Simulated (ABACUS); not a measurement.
Crystal: MnH2O2 (Pyrochroite).

```
Mn O H
1.0
     3.25000    0.00000    0.00000
    -1.62500    2.81458    0.00000
     0.00000    0.00000    4.48000
Mn O H
1 2 2
Direct
  0.00000 0.00000 0.00000
  0.66667 0.33333 0.77400
  0.33333 0.66667 0.22600
  0.66667 0.33333 0.55400
  0.33333 0.66667 0.44600
```

```yaml
Program: ABACUS 3.10.1
Task: single point
Functional: PBE
Potentials_or_basis: PseudoDojo NC SR 0.4.1 PBE standard
Cutoff: 1320 eV
Density_cutoff: 5279 eV
Basis: plane waves
k_mesh: 9 × 9 × 6
Occupations: fermi-dirac, width 0.05 eV
Spin: collinear spin, ferromagnetic start
Starting_moments: "[4.0, 0.0, 0.0, 0.0, 0.0] μB"
```

On this cell: pressure 10.2 GPa; largest force 1.516 eV/Å; net moment 5.00 μB per cell; band gap on the k mesh 0.40 eV, indirect (least direct gap 0.57 eV).

The same run follows on a disturbed copy (atoms moved at random, drawn with an rms of 0.05 Å):

```
Mn O H
1.0
     3.25000    0.00000    0.00000
    -1.62500    2.81458    0.00000
     0.00000    0.00000    4.48000
Mn O H
1 2 2
Direct
  0.99706 0.98928 0.99810
  0.67188 0.34372 0.78461
  0.34697 0.68300 0.20710
  0.65635 0.33519 0.54890
  0.33304 0.66678 0.44588
```

Question: What changes?

Answer: The energy moves by +97.0 meV/atom; pressure 7.9 GPa; largest force 4.730 eV/Å; net moment 5.00 μB per cell; band gap on the k mesh none (metal or under the smearing width).

Forces on the atoms (eV/Å):
```
Mn   0.020  0.578 -0.090
O   -0.077 -0.329 -4.338
O   -0.121 -0.437  4.708
H    0.142  0.048  2.787
H    0.036  0.141 -3.068
```

Stress tensor (GPa, compression positive):
```
 17.11   0.10  -0.64
  0.10  16.70   0.29
 -0.64   0.29 -10.22
```

Caveats: a cell with one magnetic atom can't hold antiferromagnetic order, which such compounds often take; an odd mesh through Γ misses points on the zone boundary, where band edges often lie (some runs); forces of over 1 eV/Å show positions far from the minimum, so gaps and moduli don't describe the material at rest (some runs); semilocal functionals often make such compounds metallic where correlation or magnetic order opens a gap, which also shifts bond lengths (some runs).

Time and hardware: of two timed runs behind this (PBE single point; inputs of 5 atoms), the shorter needed 45 s of wall time and the longer 3 min, on 4 MPI ranks of Intel Xeon 6975P-C (Granite Rapids). Launch command: `OMP_NUM_THREADS=1 mpirun -np 4 abacus > log`. The hosts were shared, so the times are rough.
